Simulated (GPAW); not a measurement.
# VO (R-3m) in GPAW: reference runs

Aim: a first look at VO with PBE, on the cell as given.

Program: GPAW 26.7.0. These are calculated values, not measurements. Logs are shortened: lines on timing, memory, paths and dates and some standing lists are left out, and cuts for length are marked. The log counts tension as positive stress, the text compression.

### 1 The crystal as given

Symmetry: R-3m, No. 166, trigonal system. The conventional cell has a = 3.096 Å, b = 3.096 Å, c = 7.555 Å, α = 90.00°, β = 90.00°, γ = 120.00°. V (site symmetry -3m) has 6 O at 2.19 Å as nearest neighbours. Around O (site symmetry -3m) lie 6 V at 2.19 Å.

The cell comes from a database or a generator and needn't be the stable form of this composition.

### 2 Single point, PBE, collinear spin, ferromagnetic start

run.py reads:

```python
from ase import Atoms
from ase.dft.bandgap import bandgap
from ase.io import write
from ase.units import GPa
from gpaw import GPAW, PW

atoms = Atoms(['V', 'O'],
              cell=[[1.5479019497, 0.8936816073, 2.5183270101],
                    [-1.5479019497, 0.8936816073, 2.5183270101],
                    [0.0, -1.7873632147, 2.5183270101]],
              scaled_positions=[[0.0, 0.0, 0.0],
                                [0.5, 0.5, 0.5]],
              pbc=True)
atoms.set_initial_magnetic_moments([2.0, 0.0])

calc = GPAW(mode=PW(800),
            xc='PBE',
            kpts={'size': (10, 10, 10), 'gamma': True},
            occupations={'name': 'fermi-dirac', 'width': 0.05},
            nbands=20,
            convergence={'density': 1e-05, 'energy': 1e-05},
            maxiter=150,
            txt='gpaw.txt')
atoms.calc = calc
energy = atoms.get_potential_energy()
forces = atoms.get_forces()
stress = atoms.get_stress()
calc.write('gs.gpw')
write('result.traj', atoms)
print(f'Energy: {energy:.6f} eV')
print('Forces (eV/A):')
print(forces.round(4))
print('Stress (GPa):', (stress / GPa).round(3))
print('Moments:', calc.get_magnetic_moments().round(3))
print('Fermi level:', round(calc.get_fermi_level(), 4), 'eV')
print(f'Gap: {bandgap(calc)[0]:.4f} eV, direct: {bandgap(calc, direct=True)[0]:.4f} eV')
```

Potentials or basis: GPAW PAW data sets (gpaw-data 1.2.1), pw.

Started as:

```sh
OMP_NUM_THREADS=1 python run.py
```

gpaw.txt:

```text
__  _  _
 | _ |_)|_||  |
 |__||  | ||/\| - 26.7.0

Input parameters:
  mode=PW(ecut=800.0),
  convergence={'density': 1e-05, 'energy': 1e-05},
  kpts=MonkhorstPack(size=(10, 10, 10), gamma=True),
  maxiter=150,
  nbands=20,
  occupations=Occupations(name='fermi-dirac', width=0.05),
  xc=XC(name='PBE')

Diagonalizing LCAO Hamiltonian
Converting LCAO to pw mode

       O

       V

Atoms  # Å, Bohr magnetons
|   | symbol |        x |         y |        z |    initial magnetic moments |
|---|--------|----------|-----------|----------|-----------------------------|
| 0 |      V | 0.000000 |  0.000000 | 0.000000 | ( 0.0000,  0.0000,  2.0000) |
| 1 |      O | 0.000000 | -0.000000 | 3.777491 | ( 0.0000,  0.0000,  0.0000) |

Unit cell  # Å
| periodic |         x |         y |        z |  lengths |    angles |
|----------|-----------|-----------|----------|----------|-----------|
|      yes |  1.547902 |  0.893682 | 2.518327 | 3.088145 | 60.164155 |
|      yes | -1.547902 |  0.893682 | 2.518327 | 3.088145 | 60.164155 |
|      yes |  0.000000 | -1.787363 | 2.518327 | 3.088145 | 60.164155 |

Number of symmetries: 12
Symmetry operations  # r_c * U_cc + t_c -> r_c
|    | kind |            matrix            |
|----|------|------------------------------|
|  0 |  E   |  1, 0, 0,  0, 1, 0,  0, 0, 1 |
|  1 |  σ   |  1, 0, 0,  0, 0, 1,  0, 1, 0 |
|  2 |  σ   |  0, 1, 0,  1, 0, 0,  0, 0, 1 |
|  3 |  C3  |  0, 1, 0,  0, 0, 1,  1, 0, 0 |
|  4 |  C3  |  0, 0, 1,  1, 0, 0,  0, 1, 0 |
|  5 |  σ   |  0, 0, 1,  0, 1, 0,  1, 0, 0 |
|  6 |  C2  |  0, 0,-1,  0,-1, 0, -1, 0, 0 |
|  7 |  S6  |  0, 0,-1, -1, 0, 0,  0,-1, 0 |
|  8 |  S6  |  0,-1, 0,  0, 0,-1, -1, 0, 0 |
|  9 |  C2  |  0,-1, 0, -1, 0, 0,  0, 0,-1 |
| 10 |  C2  | -1, 0, 0,  0, 0,-1,  0,-1, 0 |
| 11 |  i   | -1, 0, 0,  0,-1, 0,  0, 0,-1 |

BZ-sampling:
  Number of BZ points: 1000
  Number of IBZ points: 116

  Monkhorst-Pack size: [10, 10, 10]
  Monkhorst-Pack shift: [0.05, 0.05, 0.05]

K-points  # in reciprocal-cell coordinates
|     |                                coordinates |     weight |
|-----|--------------------------------------------|------------|
|   0 | (  0.00000000,   0.00000000,   0.00000000) | 0.00100000 |
|   1 | (  0.10000000,   0.00000000,  -0.10000000) | 0.00600000 |
|   2 | (  0.10000000,   0.00000000,   0.00000000) | 0.00600000 |
|   3 | (  0.10000000,   0.10000000,  -0.10000000) | 0.00600000 |
|   4 | (  0.10000000,   0.10000000,   0.00000000) | 0.00600000 |
|   5 | (  0.10000000,   0.10000000,   0.10000000) | 0.00200000 |
|   6 | (  0.20000000,  -0.10000000,  -0.10000000) | 0.00600000 |
|   7 | (  0.20000000,   0.00000000,  -0.20000000) | 0.00600000 |
|   8 | (  0.20000000,   0.00000000,  -0.10000000) | 0.01200000 |
|   9 | (  0.20000000,   0.00000000,   0.00000000) | 0.00600000 |
| ... |                                            |            |
| 115 | (  0.50000000,   0.50000000,   0.50000000) | 0.00100000 |

Plane wave coefficients: 1090
Cutoff: 800.0 eV

Spin-components: 2 (collinear spins)
Bands:           20
Projectors:      11
Spin-degeneracy: 1
Datatype:        complex128

Density:
  Valence electrons: 19.0
  Components: 2
  Grid points: [21 21 21]
  Charge: 0.0  # |e|

Potential:
  Grid points: [21 21 21]

species:
  V:
    name:    Vanadium
    Z:       23.0
    valence: 13
    core:    10
    charge:  0.0  # [|e|]
    compensation charges:
      type: gauss
      rc: 0.37  # [Å]
      lmax: 2
    cutoffs:
      filter: 2.14  # [Å]
      core: 0.96  # [Å]
    projectors
    | kind |    occ | energy [eV] | rcut [Å] |
    |------|--------|-------------|----------|
    |   3s |  2.000 |     -70.222 |    1.254 |
    |   4s |  2.000 |      -4.702 |    1.254 |
    |   3p |  6.000 |     -44.043 |    1.281 |
    |   4p |  0.000 |      -1.444 |    1.281 |
    |   3d |  3.000 |      -5.164 |    1.169 |
    |    d |        |      22.047 |    1.169 |

    Using partial waves for V as LCAO basis

  O:
    name:    Oxygen
    Z:       8.0
    valence: 6
    core:    2
    charge:  0.0  # [|e|]
    compensation charges:
      type: gauss
      rc: 0.21  # [Å]
      lmax: 2
    cutoffs:
      filter: 1.17  # [Å]
      core: 0.83  # [Å]
    projectors
    | kind |    occ | energy [eV] | rcut [Å] |
    |------|--------|-------------|----------|
    |   2s |  2.000 |     -23.961 |    0.688 |
    |   2p |  4.000 |      -9.029 |    0.598 |
    |    s |        |       3.251 |    0.688 |
    |    p |        |      18.182 |    0.598 |
    |    d |        |       0.000 |    0.619 |

    Using partial waves for O as LCAO basis

Reference energy: -27861.347863  # eV

eigensolver:
  PPCG
  Converge bands: occupied
  niter=2

density mixing:
  MSR1-Mixer
  Pratt-step length: 0.05
  Maximum mixing coefficient: 0.75
  Old densities: 10
  SVD Regularization: 0.005
  Good broyden scale: 1.0
  Trust region scale: 1.0
  Backstep threshold: 4.0
  History deletion threshold: 6.0
  Fourier metric: weight=20.0, sigma=0.015

occupation numbers:
  Fermi-Dirac:
    width: 0.0500  # eV

poisson solver:
  ecut: 6400.0  # eV

xc functional:
[... 7 lines left out ...]

SCF iterations
|iter     | |      energy | eigst |  dens |  magmom |
|---------|-|-------------|-------|-------|---------|
|iter:   1| |  -17.016822 | +0.41 |       |  +2.0026|
|iter:   2| |  -16.766751 | -2.18 | -1.05 |  +1.9873|
|iter:   3| |  -16.403068 | -1.83 | -1.12 |  +1.9209|
|iter:   4| |  -16.434993 | -3.33 | -1.48 |  +1.9218|
|iter:   5| |  -16.482599 | -2.78 | -1.65 |  +1.9479|
|iter:   6| |  -16.500892 | -3.24 | -1.94 |  +2.0473|
|iter:   7| |  -16.487281 | -2.31 | -2.07 |  +2.5625|
|iter:   8| |  -16.513049 | -2.68 | -1.90 |  +2.2825|
|iter:   9| |  -16.513065 | -4.84 | -2.81 |  +2.3371|
|iter:  10| |  -16.513176c| -5.16 | -3.03 |  +2.3166|
|iter:  11| |  -16.513181c| -6.57 | -3.75 |  +2.3147|
|iter:  12| |  -16.513181c| -7.92c| -4.49 |  +2.3145|
|iter:  13| |  -16.513180c| -7.98c| -4.84 |  +2.3148|
|iter:  14| |  -16.513180c| -8.58c| -5.53c|  +2.3148|

Converged in 14 steps
Energy contributions relative to reference atoms: (reference = -27861.347863)

Energy contributions:
  Kinetic:           8.127421
  Coulomb:          -7.590870
  Zero:              0.297206
  External:          0.000000
  Xc:              -17.337268
  Entropy:          -0.019338
  Spinorbit:         0.000000
  ----------------------------
  Free energy:     -16.522850
  Extrapolated:    -16.513180

dipole moment: (-0.000000, 0.000000, -17.791384)  # |e|*Ang

Total magnetic moment: (0.000000, 0.000000, 2.314811)

Local magnetic moments
|        x |        y |        z |
|----------|----------|----------|
| 0.000000 | 0.000000 | 1.992368 |  # V    0
| 0.000000 | 0.000000 | 0.049772 |  # O    1

Fermi level: 10.306
Eigenvalues  # (at kpt = [0.000, 0.000, 0.000])
| band index |      eig [eV] | occ [0-1] |      eig [eV] | occ [0-1] |
|------------|---------------|-----------|---------------|-----------|
|          0 |       -55.298 |     1.000 |       -53.235 |     1.000 |
|        ... |               |           |               |           |
|          3 |       -29.090 |     1.000 |       -27.050 |     1.000 |
|          4 |       -11.199 |     1.000 |       -11.020 |     1.000 |
|          5 |         5.341 |     1.000 |         5.451 |     1.000 |
|          6 |         5.341 |     1.000 |         5.451 |     1.000 |
|          7 |         5.360 |     1.000 |         5.469 |     1.000 |
|          8 |         8.409 |     1.000 |        10.599 |     0.003 |
|          9 |         8.410 |     1.000 |        10.600 |     0.003 |
|         10 |         8.438 |     1.000 |        10.632 |     0.001 |
|         11 |         9.882 |     1.000 |        11.033 |     0.000 |
|         12 |         9.883 |     1.000 |        11.034 |     0.000 |
|         13 |        10.225 |     0.835 |        11.183 |     0.000 |
|         14 |        22.927 |     0.000 |        23.828 |     0.000 |
|         15 |        27.687 |     0.000 |        28.797 |     0.000 |
|         16 |        27.689 |     0.000 |        28.798 |     0.000 |
|         17 |        27.770 |     0.000 |        28.873 |     0.000 |
|         18 |        33.041 |     0.000 |        34.556 |     0.000 |
|         19 |        33.042 |     0.000 |        34.556 |     0.000 |

No gap
No difference between direct/indirect transitions

Forces  # eV/Ang
|       x |       y |        z |
|---------|---------|----------|
| 0.00000 | 0.00000 | -0.00000 |  # V    0
| 0.00000 | 0.00000 | -0.00000 |  # O    1

Stress tensor  # eV/Ang^3
|        x |        y |        z |
|----------|----------|----------|
| 0.052667 | 0.000000 | 0.000000 |
| 0.000000 | 0.052667 | 0.000000 |
| 0.000000 | 0.000000 | 0.051207 |

# Writing to gs.gpw (mode='')
```

Run time: 85 s. Hardware: 1 thread of Intel Xeon 6975P-C (Granite Rapids), shared host; peak memory 0.26 GiB.

Results:

| Property | Result |
| --- | --- |
| Free energy | -16.5228 eV |
| Pressure | -8.4 GPa |
| Band gap on the k mesh | none (metal or under the smearing width) |
| Net moment | 2.31 μB per cell |
| Site moments | V +1.99; O +0.05 μB |

Levels at points of the mesh, in eV from the Fermi level:
Spin up:
```tsv
k point	band 7	band 8	band 9	band 10	band 11	band 12	band 13	band 14	band 15	band 16
(0.00, 0.00, 0.00)	-4.96	-4.95	-1.90	-1.90	-1.87	-0.42	-0.42	-0.08	12.62	17.38
(0.50, 0.00, 0.00)	-6.87	-6.85	-0.34	-0.32	-0.24	2.54	2.55	3.49	8.84	12.77
(0.50, 0.50, 0.00)	-5.85	-5.83	-3.69	0.22	0.22	0.37	0.70	7.20	7.61	11.93
(0.50, 0.50, 0.50)	-6.88	-6.88	-0.32	-0.31	-0.24	2.55	2.55	3.47	8.90	12.74
```
Spin down:
```
           k point  band 4  band 5  band 6  band 7  band 8  band 9  band 10  band 11  band 12  band 13
(0.00, 0.00, 0.00)  -37.36  -21.33   -4.86   -4.86   -4.84    0.29     0.29     0.33     0.73     0.73
(0.50, 0.00, 0.00)  -37.38  -20.26   -8.65   -6.54   -6.52    1.75     2.04     2.07     3.58     3.59
(0.50, 0.50, 0.00)  -37.45  -20.52   -7.50   -5.68   -5.66   -1.81     1.54     1.85     2.75     2.75
(0.50, 0.50, 0.50)  -37.39  -20.25   -8.65   -6.55   -6.55    1.77     2.06     2.06     3.59     3.59
```

Caveat: semilocal functionals often make such compounds metallic where correlation or magnetic order opens a gap, which also shifts bond lengths.
